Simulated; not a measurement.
**Notes on ScCuO$_{2}$**

```yaml
crystal:
  lattice:
    - [3.22514, 0.00000, 0.00000]
    - [-1.61257, 2.79306, 0.00000]
    - [0.00000, 0.00000, 11.42612]
  atoms:
    - { symbol: Cu, position: [0.33330, 0.66670, 0.25000] }
    - { symbol: Cu, position: [0.66660, 0.33330, 0.75000] }
    - { symbol: Sc, position: [0.00000, 0.00000, 0.00000] }
    - { symbol: Sc, position: [0.00000, 0.00000, 0.50000] }
    - { symbol: O, position: [0.33330, 0.66670, 0.08955] }
    - { symbol: O, position: [0.66660, 0.33330, 0.58955] }
    - { symbol: O, position: [0.33330, 0.66670, 0.41045] }
    - { symbol: O, position: [0.66670, 0.33340, 0.91045] }
```

Single point with r2SCAN, with U_eff = 4.93 eV on Cu d (all-electron-ortho-atomic projectors), no spin polarisation. Cutoff 500 eV, PAW datasets, 9×9×3 Γ-centred k mesh, gaussian filling (width 0.0408 eV).

Electronic structure: The gap is 3.41 eV, indirect (the least direct gap found is 3.46 eV).
Charges: Bader charges in e: Sc +2.10, Cu +0.56, O -1.33. In the mean Sc gives up most and O takes most.
Stress: The pressure is -0.7 GPa (compression positive), so with the atoms held at these fractions the cell would first shrink. The principal stresses -1.8, -1.8, 1.5 GPa differ, so its shape would change too.
Forces: The largest is on O6 (and as large on other atoms): 0.37 eV/Å, components (0.00, 0.00, -0.37). It makes 180° with the line to a nearest neighbour, Cu2 at 1.83 Å, pointing away from it.

Origin: a database entry at a rescaled volume.

Time and hardware: the run behind this (8 atoms in its input) took 68 s of wall time on one thread (processor not recorded). The program was a development build.
